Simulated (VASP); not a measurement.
Set up this calculation in VASP 6.6.1, as the native input.

```
Task                   : single point
Functional             : PBEsol
Potentials or basis    : VASP PAW PBE potentials, release 64 (Gd_3, Te), 4f in core
Cutoff                 : 600 eV
k mesh                 : 7 × 7 × 7
Occupations            : gaussian, width 0.05 eV
Spin                   : collinear spin, ferromagnetic start
Starting moments       : [7.0, 0.0] μB
Further INCAR settings : ALGO = Fast; EDIFF = 1e-07; NBANDS = 18
```

The structure of GdTe lies in POSCAR:

```
GdTe
4.4023
    0.000000000000      0.707114174772      0.707114174772
    0.707114174772      0.000000000000      0.707114174772
    0.707114174772      0.707114174772      0.000000000000
Gd Te
1 1
Direct
    0.0000000000      0.0000000000      0.0000000000
    0.5000000000      0.5000000000      0.5000000000
```

The cell comes from a database or a generator and needn't be the stable form of this composition.

The input as run:

INCAR

```
SYSTEM = GdTe
PREC = Accurate
ENCUT = 600
EDIFF = 1E-7
ISMEAR = 0
SIGMA = 0.05
LREAL = .FALSE.
LASPH = .TRUE.
NELM = 150
ALGO = Fast
ISIF = 2
LWAVE = .FALSE.
LCHARG = .TRUE.
ISPIN = 2
MAGMOM = 7 0
LORBIT = 11
LMAXMIX = 6
GGA = PS
LELF = .TRUE.
LVHAR = .TRUE.
NBANDS = 18
```

KPOINTS

```
Automatic mesh
0
G
  7 7 7
  0 0 0
```

Potentials or basis: VASP PAW PBE potentials, release 64 (Gd_3, Te), 4f in core.

Launch:

```bash
$ cat potpaw_PBE.64/Gd_3/POTCAR potpaw_PBE.64/Te/POTCAR > POTCAR
$ mpirun -np 1 vasp_std > vasp.out
```

Results of the run:

```yaml
Pressure: -3.3 GPa
Band_gap_on_the_k_mesh: none (metal or under the smearing width)
Net_moment: 0.00 μB per cell
Valence_electrons_inside_the_program's_atomic_spheres: Gd 7.66; Te 3.49
```

Caveat: the PAW data sets were made with another functional, which shifts forces and pressure a little; spin-orbit coupling is left out, which moves the levels of the heavy elements; the 4f electrons are frozen in the core as for a trivalent ion, so they carry no moment and show no levels.

It took 29 s on 1 thread of Intel(R) Xeon(R) 6975P-C (Granite Rapids), with other jobs on the host, peak memory 0.26 GiB.
